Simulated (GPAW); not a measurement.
Crystal: Fe.

```xyz
1
Lattice="0.0000 1.9417 1.9651 1.4984 0.0000 1.9651 1.4984 1.9417 0.0000" Properties=species:S:1:pos:R:3 pbc="T T T"
Fe    0.0000    0.0000    0.0000
```

| Item | Value |
| --- | --- |
| Program | GPAW 26.7.0 |
| Task | single point |
| Functional | PBEsol |
| Potentials or basis | PAW data sets generated in the run's folder for this functional |
| Cutoff | 600 eV |
| Basis | pw |
| k mesh | 13 × 13 × 13 |
| Occupations | fermi-dirac, width 0.05 eV |
| Spin | collinear spin, ferromagnetic start |
| Starting moments | [3.0] μB |

On this cell: pressure -8.0 GPa; net moment 2.17 μB per cell; site moments Fe +2.19 μB; band gap on the k mesh none (metal or under the smearing width).

The same run follows on a disturbed copy (cell strained at random at fixed volume):

```
CELL_PARAMETERS angstrom
0.02266 1.95064 1.98371
1.54059 0.03774 1.96369
1.53438 1.92558 0.04203
ATOMIC_POSITIONS crystal
Fe 0.00146 0.98934 0.00323
```

**Question.** What changes?

**Answer.** The energy (extrapolated to zero smearing) moves by +15.3 meV/atom; pressure -6.9 GPa; net moment 2.20 μB per cell; site moments Fe +2.22 μB; band gap on the k mesh none (metal or under the smearing width).

Stress tensor (GPa, compression positive):
```
-13.52  -0.96  -1.19
 -0.96  -2.52  -2.71
 -1.19  -2.71  -4.67
```

Of two timed runs behind this (PBEsol single point), the shorter took 63 s of wall time and the longer 3 min, on one thread of Arm Neoverse V2. The hosts were shared with other jobs.
